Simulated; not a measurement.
**Pa: molecular dynamics by PAW and LAPW**

Aim: follow Pa in time (20 steps of 1.5 fs at constant energy, with velocities drawn for 1200 K) with PAW and LAPW. Both runs start alike, so that frozen cores can be judged against all electrons.

Method: DFT PBE, scalar-relativistic.

## Step 1: The system as given

The cell holds 4 atoms (Pa4): a = 6.426 Å, b = 6.426 Å, c = 3.213 Å, α = 104.71°, β = 104.71°, γ = 119.49°.

Coordinates:

```xyz
4
Lattice="-3.9250 3.9250 3.2380 3.9250 -3.9250 3.2380 1.9625 1.9625 -1.6190" Properties=species:S:1:pos:R:3 pbc="T T T"
Pa    0.0000    0.0000    0.0000
Pa    1.9625   -1.9625    1.6190
Pa   -1.9625    1.9625    1.6190
Pa    0.0000    0.0000    3.2380
```

The geometry is a database entry used as it stands. It may stem from high pressure or temperature, or be incomplete, so it serves as a test cell.

## Step 2: Frozen-core PAW

Contents of input.yaml:

```yaml
crystal:
  lattice:
    - [-3.925, 3.925, 3.238]
    - [3.925, -3.925, 3.238]
    - [1.9625, 1.9625, -1.619]
  atoms:
    - { symbol: Pa, position: [0.0, 0.0, 0.0] }
    - { symbol: Pa, position: [0.0, 0.5, 0.0] }
    - { symbol: Pa, position: [0.5, 0.0, 0.0] }
    - { symbol: Pa, position: [0.5, 0.5, 0.0] }
kpoints:
  mp_grid: { grid: [4, 4, 7] }
scf:
  occupations: { method: fermi_dirac, width: 0.08 }
hamiltonian:
  xc: pbe
  pseudopotentials: { kind: paw }
output:
  forces: true
  stress: true
md:
  timestep: 1.5
  n_steps: 20
  ensemble: nve
  temperature: 1200
  initial_velocities: maxwell_boltzmann
  seed: 854827
```

Command:

```
$ dft run input.yaml --threads 2 --pin off --max-ram 4096MiB --backend cpu --events-out ev --progress --plain --runs-dir out
```

Output, shortened:

```text
Warning: md: disabling space-group detection — thermal motion breaks the input geometry's symmetry, so no spatial operation reduces the k-mesh or symmetrises the density; time reversal is kept, so that k and −k are solved as one point where they differ and the mesh holds both, and exact [...]
Warning: output.stress: scf.convergence.dr2_threshold = 4e-9 eV (the default of an md: trajectory) is looser than the 4e-10 eV advised for a printed stress (1e-10 eV for each atom of the cell: 4). What an SCF threshold leaves in a stress goes as its square root, and in the free energy as [...]
band count auto-derived: 61 (N_el = 52.0; filled up to band 26; 32 by the electrons, moments and atoms)
[...]
Pseudopotentials: kind: paw
Pseudopotential: Pa, paw, valence charge 13, recommended cutoff 420 eV (normal)
Functional definition: PBE
[...]
Crystal: 4 atoms, lattice volume = 99.767 Å³
Basis set: ecut = 420 eV, 1967 PW (Γ), exchange–correlation on 90×90×48 points (8 copies of the dense FFT grid, shifted against one another)
Bands: 61, of which v1, the nominal top of the filled ones, is band 26 counted from 1 (25 counted from 0)
Symmetry: 1 space group operations
k-points: 58 of 112 (time reversal used)
[...]
SCF iter   1: F=—  HF=-54591.265752 eV  |F-HF|=—  |Δ(HF+E_count)|=         —  Δρ=1.01e-2  dr2=2.95e-2  ethr=1.77e-3  ⟨swp⟩=5.2  Hψ=14133  notcnv=0  defer=189
[...]
md step     0: t =     0.00 fs  T =  1200.0 K  F+E_penalty+E_count = -54591.28827656 eV  E_kin = 0.465336 eV  conserved = -54590.82294057 eV  P_inst = -0.3691 GPa  (7 SCF iters)
[...]
md step     4: t =     6.00 fs  T =  1186.8 K  F+E_penalty+E_count = -54591.28317233 eV  E_kin = 0.460233 eV  conserved = -54590.82293924 eV  P_inst = -0.3556 GPa  (6 SCF iters)
[...]
md step     5: t =     7.50 fs  T =  1179.5 K  F+E_penalty+E_count = -54591.28032519 eV  E_kin = 0.457387 eV  conserved = -54590.82293849 eV  P_inst = -0.3482 GPa  (3 SCF iters)
SCF iter   1: F=—  HF=-54591.276869 eV  |F-HF|=—  |Δ(HF+E_count)|=         —  Δρ=6.48e-6  dr2=4.83e-8  ethr=1.49e-9  ⟨swp⟩=4.0  Hψ=7102  notcnv=0  defer=236
```

## Step 3: The log goes on: 20 steps of 1.5 fs from 1200 K

The log, continued, shortened:

```text
[...]
SCF iter   2: F=-54591.276869 eV  HF=-54591.276869 eV  |F-HF|=5.97e-10  |Δ(HF+E_count)|=   3.59e-9  Δρ=1.38e-6  dr2=1.68e-9  ethr=7.69e-12  ⟨swp⟩=3.0  Hψ=11679  notcnv=0
[...]
md step     6: t =     9.00 fs  T =  1170.6 K  F+E_penalty+E_count = -54591.27686887 eV  E_kin = 0.453931 eV  conserved = -54590.82293754 eV  P_inst = -0.3393 GPa  (2 SCF iters)
[...]
md step     9: t =    13.50 fs  T =  1134.8 K  F+E_penalty+E_count = -54591.26299900 eV  E_kin = 0.440065 eV  conserved = -54590.82293379 eV  P_inst = -0.3044 GPa  (2 SCF iters)
[...]
md step    12: t =    18.00 fs  T =  1086.6 K  F+E_penalty+E_count = -54591.24430471 eV  E_kin = 0.421376 eV  conserved = -54590.82292862 eV  P_inst = -0.2593 GPa  (3 SCF iters)
[...]
SCF converged after 6 iterations
Free energy (F): -54591.176579 eV
[...]
E sigma→0 (E₀):  -54591.059752 eV
Entropy (-TS):   -0.233654 eV (-58.413 meV/atom)
Fermi energy:    20.092896 eV
[...]
--- Forces (eV/Å), atoms counted from 1 ---
  atom   1  Pa     0.38443823    -0.47321660    -0.46941154
  atom   2  Pa    -0.20042133     0.05276423    -0.74027477
  atom   3  Pa    -0.17819611     0.32120232     0.90036515
  atom   4  Pa    -0.00581986     0.09924943     0.30932285
[...]
--- Stress (GPa, compression-positive) ---
       -0.363839      -0.094039       1.194679
       -0.094039      -0.310786       0.622868
        1.194679       0.622868      -1.156718
  P = ⅓ Tr σ = -0.6104 GPa (-6.104 kbar)
--- MD trajectory: 20 steps, t = 0.0 → 30.0 fs ---
  final state: T = 912.0 K   F+E_penalty+E_count = -54591.17657882 eV   E_kin = 0.353667 eV
  conserved energy: peak-to-peak 2.861e-5 eV (7.151e-6 eV/atom) over 30.0 fs
```

It took 87 s on 2 threads of Intel Xeon 6975P-C (Granite Rapids), shared host; peak memory 0.76 GiB.

## Step 4: What the atoms did

The trajectory, every 2 steps (energies from step 0); msd is the mean square displacement from the start, the centre of mass held:

| time (fs) | T (K) | potential energy change (meV/atom) | total energy change (meV/atom) | pressure (GPa) | msd Pa (Å²) |
| --- | --- | --- | --- | --- | --- |
| 0.0 | 1200 | 0.0 | 0.00 | -0.4 | 0.000 |
| 3.0 | 1197 | 0.3 | 0.00 | -0.4 | 0.000 |
| 6.0 | 1187 | 1.3 | 0.00 | -0.4 | 0.000 |
| 9.0 | 1171 | 2.9 | 0.00 | -0.3 | 0.001 |
| 12.0 | 1148 | 5.0 | 0.00 | -0.3 | 0.001 |
| 15.0 | 1120 | 7.8 | 0.00 | -0.3 | 0.002 |
| 18.0 | 1087 | 11.0 | 0.00 | -0.3 | 0.003 |
| 21.0 | 1048 | 14.7 | 0.00 | -0.2 | 0.004 |
| 24.0 | 1006 | 18.8 | 0.00 | -0.2 | 0.005 |
| 27.0 | 960 | 23.2 | 0.01 | -0.1 | 0.007 |
| 30.0 | 912 | 27.9 | 0.01 | -0.1 | 0.008 |

time (fs), T (K) and a bar:
```
      0.0       1200 ##############################
      1.5       1199 ##############################
      3.0       1197 ##############################
      4.5       1193 #############################
      6.0       1187 #############################
      7.5       1180 ############################
      9.0       1171 ###########################
     10.5       1160 ##########################
     12.0       1148 #########################
     13.5       1135 #######################
     15.0       1120 ######################
     16.5       1104 ####################
     18.0       1087 ##################
     19.5       1068 ################
     21.0       1048 ##############
     22.5       1028 ############
     24.0       1006 ##########
     25.5        984 #######
     27.0        960 #####
     28.5        937 ###
     30.0        912
```

## Step 5: Frames from the trajectory

Extended XYZ, with forces in eV/Å:

```xyz
4
Lattice="-3.925 3.925 3.238 3.925 -3.925 3.238 1.962 1.962 -1.619" Properties=species:S:1:pos:R:3:forces:R:3 pbc="T T T" time_fs=3.0 T=1197 dE=0.0013
Pa   -0.005    0.007    0.008    0.040   -0.051   -0.054
Pa    1.961   -1.968    1.623   -0.021    0.004   -0.079
Pa   -1.959    1.960    1.607   -0.020    0.036    0.098
Pa    0.003    0.001    3.238    0.000    0.011    0.034
4
Lattice="-3.925 3.925 3.238 3.925 -3.925 3.238 1.962 1.962 -1.619" Properties=species:S:1:pos:R:3:forces:R:3 pbc="T T T" time_fs=7.5 T=1180 dE=0.0080
Pa   -0.012    0.017    0.020    0.100   -0.127   -0.134
Pa    1.959   -1.977    1.629   -0.051    0.010   -0.196
Pa   -1.954    1.957    1.590   -0.049    0.089    0.245
Pa    0.007    0.003    3.237    0.000    0.028    0.085
4
Lattice="-3.925 3.925 3.238 3.925 -3.925 3.238 1.962 1.962 -1.619" Properties=species:S:1:pos:R:3:forces:R:3 pbc="T T T" time_fs=12.0 T=1148 dE=0.0201
Pa   -0.020    0.027    0.032    0.159   -0.202   -0.211
Pa    1.957   -1.986    1.634   -0.082    0.016   -0.313
Pa   -1.949    1.954    1.573   -0.077    0.141    0.388
Pa    0.012    0.005    3.237    0.000    0.044    0.136
4
Lattice="-3.925 3.925 3.238 3.925 -3.925 3.238 1.962 1.962 -1.619" Properties=species:S:1:pos:R:3:forces:R:3 pbc="T T T" time_fs=15.0 T=1120 dE=0.0310
Pa   -0.025    0.034    0.040    0.198   -0.250   -0.260
Pa    1.956   -1.992    1.638   -0.103    0.020   -0.390
Pa   -1.946    1.952    1.562   -0.095    0.175    0.482
Pa    0.015    0.006    3.237    0.000    0.055    0.168
4
Lattice="-3.925 3.925 3.238 3.925 -3.925 3.238 1.962 1.962 -1.619" Properties=species:S:1:pos:R:3:forces:R:3 pbc="T T T" time_fs=18.0 T=1087 dE=0.0440
Pa   -0.029    0.040    0.048    0.237   -0.298   -0.307
Pa    1.954   -1.998    1.641   -0.123    0.025   -0.466
Pa   -1.943    1.950    1.551   -0.112    0.207    0.573
Pa    0.018    0.008    3.236   -0.001    0.065    0.200
4
Lattice="-3.925 3.925 3.238 3.925 -3.925 3.238 1.962 1.962 -1.619" Properties=species:S:1:pos:R:3:forces:R:3 pbc="T T T" time_fs=22.5 T=1028 dE=0.0668
Pa   -0.036    0.050    0.059    0.293   -0.367   -0.373
Pa    1.952   -2.007    1.646   -0.153    0.034   -0.575
Pa   -1.938    1.948    1.534   -0.138    0.253    0.703
Pa    0.022    0.010    3.236   -0.002    0.080    0.245
4
Lattice="-3.925 3.925 3.238 3.925 -3.925 3.238 1.962 1.962 -1.619" Properties=species:S:1:pos:R:3:forces:R:3 pbc="T T T" time_fs=27.0 T=960 dE=0.0929
Pa   -0.043    0.059    0.070    0.349   -0.432   -0.433
Pa    1.950   -2.016    1.651   -0.182    0.045   -0.677
Pa   -1.933    1.945    1.519   -0.162    0.295    0.824
Pa    0.027    0.012    3.236   -0.004    0.092    0.285
4
Lattice="-3.925 3.925 3.238 3.925 -3.925 3.238 1.962 1.962 -1.619" Properties=species:S:1:pos:R:3:forces:R:3 pbc="T T T" time_fs=30.0 T=912 dE=0.1117
Pa   -0.048    0.065    0.077    0.384   -0.473   -0.469
Pa    1.948   -2.022    1.653   -0.200    0.053   -0.740
Pa   -1.930    1.943    1.509   -0.178    0.321    0.900
Pa    0.030    0.013    3.237   -0.006    0.099    0.309
```

## Step 6: Full-potential LAPW

input.yaml: that of step 2 with these lines changed.

```diff
@@ -16,3 +16,3 @@
   xc: pbe
-  pseudopotentials: { kind: paw }
+  pseudopotentials: { kind: all_electron, lapw: { basis_error: 0.001 } }
 output:
```

Command:

```
$ dft run input.yaml --threads 2 --pin off --max-ram 4096MiB --backend cpu --events-out ev --progress --plain --runs-dir out
```

Output, shortened:

```text
Warning: md: disabling space-group detection — thermal motion breaks the input geometry's symmetry, so no spatial operation reduces the k-mesh or symmetrises the density; time reversal is kept, so that k and −k are solved as one point where they differ and the mesh holds both, and exact [...]
LAPW: plane waves up to 7.635 Å⁻¹, error target 1.0e-3 eV per atom; small_component_spin mean_spin; Pa in spheres of 1.558 Å, 31 of its electrons in bands, Dirac shells []
band count auto-derived: 95 (N_el = 124.0; filled up to band 62; 75 by the electrons, moments and atoms)
[...]
Pseudopotentials: kind: all_electron
Pseudopotential: Pa, LAPW, valence charge 31, Koelling and Harmon's equation, gaussian nucleus
[... 1 set-up line as earlier in the session ...]
[...]
Crystal: 4 atoms, lattice volume = 99.767 Å³
Basis set: ecut = 222.09111727217498 eV, 761 PW (Γ), FFT grids on a1+a2+a3, a2+a3, a3, exchange–correlation at level 2
Bands: 95, of which v1, the nominal top of the filled ones, is band 62 counted from 1 (61 counted from 0)
[... 1 set-up line as earlier in the session ...]
k-points: 58 of 112 (time reversal used)
[...]
SCF iter   1: F=—  HF=-2959603.072740 eV  |F-HF|=—  |Δ(HF+E_count)|=         —  Δρ=4.49e-2  dr2=1.75e0  ethr=1.41e-3  ⟨swp⟩=2.0  Hψ=33724  notcnv=0
[...]
the basis was enlarged: its passes take 1.5 MiB over the memory plan, 2 of 2 planned eigensolver slots
[...]
md step     0: t =     0.00 fs  T =  1200.0 K  F+E_penalty+E_count = -2959594.25171556 eV  E_kin = 0.465336 eV  conserved = -2959593.78637956 eV  P_inst = -0.3217 GPa  (17 SCF iters)
[...]
md step     4: t =     6.00 fs  T =  1186.8 K  F+E_penalty+E_count = -2959594.24659818 eV  E_kin = 0.460219 eV  conserved = -2959593.78637951 eV  P_inst = -0.3083 GPa  (13 SCF iters)
md step     5: t =     7.50 fs  T =  1179.4 K  F+E_penalty+E_count = -2959594.24374406 eV  E_kin = 0.457365 eV  conserved = -2959593.78637922 eV  P_inst = -0.3009 GPa  (3 SCF iters)
```

## Step 7: More of the same log: 20 steps of 1.5 fs from 1200 K, LAPW in place of PAW files

The log, continued, shortened:

```text
md step     6: t =     9.00 fs  T =  1170.5 K  F+E_penalty+E_count = -2959594.24027944 eV  E_kin = 0.453901 eV  conserved = -2959593.78637841 eV  P_inst = -0.2921 GPa  (6 SCF iters)
[...]
md step     9: t =    13.50 fs  T =  1134.7 K  F+E_penalty+E_count = -2959594.22637717 eV  E_kin = 0.440002 eV  conserved = -2959593.78637539 eV  P_inst = -0.2576 GPa  (2 SCF iters)
[...]
md step    12: t =    18.00 fs  T =  1086.4 K  F+E_penalty+E_count = -2959594.20753295 eV  E_kin = 0.421276 eV  conserved = -2959593.78636945 eV  P_inst = -0.2127 GPa  (13 SCF iters)
[...]
md step    15: t =    22.50 fs  T =  1027.4 K  F+E_penalty+E_count = -2959594.18466842 eV  E_kin = 0.398418 eV  conserved = -2959593.78636334 eV  P_inst = -0.1604 GPa  (4 SCF iters)
[...]
NSCF: frozen V_eff on 58 k-points
[...]
SCF converged after 13 iterations
Free energy (F): -2959594.139695 eV
[...]
E sigma→0 (E₀):  -2959594.023230 eV
Entropy (-TS):   -0.232930 eV (-58.232 meV/atom)
Fermi energy:    26.900693 eV
[...]
--- Forces (eV/Å), atoms counted from 1 ---
  atom   1  Pa     0.38509460    -0.47435180    -0.47008738
  atom   2  Pa    -0.20045855     0.05402241    -0.73977424
  atom   3  Pa    -0.17857318     0.32120660     0.90100603
  atom   4  Pa    -0.00606276     0.09912449     0.30885565
[...]
--- Stress (GPa, compression-positive) ---
       -0.319565      -0.098298       1.198053
       -0.098298      -0.266904       0.624631
        1.198053       0.624631      -1.111130
  P = ⅓ Tr σ = -0.5659 GPa (-5.659 kbar)
--- Band table (eV; the first three rows and the last of 58) ---
[...]
--- MD trajectory: 20 steps, t = 0.0 → 30.0 fs ---
  final state: T = 911.5 K   F+E_penalty+E_count = -2959594.13969455 eV   E_kin = 0.353455 eV
  conserved energy: peak-to-peak 2.733e-5 eV (6.833e-6 eV/atom) over 30.0 fs
```

Wall time 18 min (2 threads of Intel Xeon 6975P-C (Granite Rapids), shared host); peak memory 1.2 GiB.

## Step 8: What the atoms did

One step in 2; energies are changes from step 0; msd is the mean square displacement from the start, the centre of mass held:

| time (fs) | T (K) | potential energy change (meV/atom) | total energy change (meV/atom) | pressure (GPa) | msd Pa (Å²) |
| --- | --- | --- | --- | --- | --- |
| 0.0 | 1200 | 0.0 | 0.00 | -0.3 | 0.000 |
| 3.0 | 1197 | 0.3 | 0.00 | -0.3 | 0.000 |
| 6.0 | 1187 | 1.3 | 0.00 | -0.3 | 0.000 |
| 9.0 | 1171 | 2.9 | 0.00 | -0.3 | 0.001 |
| 12.0 | 1148 | 5.0 | 0.00 | -0.3 | 0.001 |
| 15.0 | 1120 | 7.8 | 0.00 | -0.2 | 0.002 |
| 18.0 | 1086 | 11.0 | 0.00 | -0.2 | 0.003 |
| 21.0 | 1048 | 14.8 | 0.00 | -0.2 | 0.004 |
| 24.0 | 1006 | 18.9 | 0.00 | -0.1 | 0.005 |
| 27.0 | 960 | 23.3 | 0.01 | -0.1 | 0.007 |
| 30.0 | 911 | 28.0 | 0.01 | -0.1 | 0.008 |

time (fs), T (K) and a bar:
```
      0.0       1200 ##############################
      1.5       1199 ##############################
      3.0       1197 ##############################
      4.5       1193 #############################
      6.0       1187 #############################
      7.5       1179 ############################
      9.0       1171 ###########################
     10.5       1160 ##########################
     12.0       1148 #########################
     13.5       1135 #######################
     15.0       1120 ######################
     16.5       1104 ####################
     18.0       1086 ##################
     19.5       1068 ################
     21.0       1048 ##############
     22.5       1027 ############
     24.0       1006 ##########
     25.5        983 #######
     27.0        960 #####
     28.5        936 ###
     30.0        911
```

## Step 9: What came out

```
                                   quantity                                    value
                                PAW: length                       20 steps of 1.5 fs
      PAW: temperature, first and last step                           1200 and 912 K
              PAW: temperature, second half          mean 1023 K, from 912 to 1120 K
         PAW: potential energy, second half  +17 meV/atom from this run's first step
    PAW: largest change of the total energy                            0.01 meV/atom
 PAW: mean square displacement, second half                              Pa 0.005 Å²
                               LAPW: length                       20 steps of 1.5 fs
     LAPW: temperature, first and last step                           1200 and 911 K
             LAPW: temperature, second half          mean 1023 K, from 911 to 1120 K
        LAPW: potential energy, second half  +17 meV/atom from this run's first step
   LAPW: largest change of the total energy                            0.01 meV/atom
LAPW: mean square displacement, second half                              Pa 0.005 Å²
```

What this shows: The temperature starts at 1200 K and averages 1023 K in the second half, where it still falls, from 1120 to 912 K. The total energy strays from its start by at most 0.01 meV/atom, under 0.1 % of the mean kinetic energy, so a step of 1.5 fs is short enough over this time. The farthest move is 0.12 Å, against a mean nearest distance of 3.2 Å at the start: no atom has changed site so far. From the same start the temperatures of the two runs stay within 0.6 K of each other. 30 fs on 4 atoms is far too short and small for converged averages. The price, with the outputs that each input asks for: 18 min for LAPW against 87 s for PAW, about 13 to one.
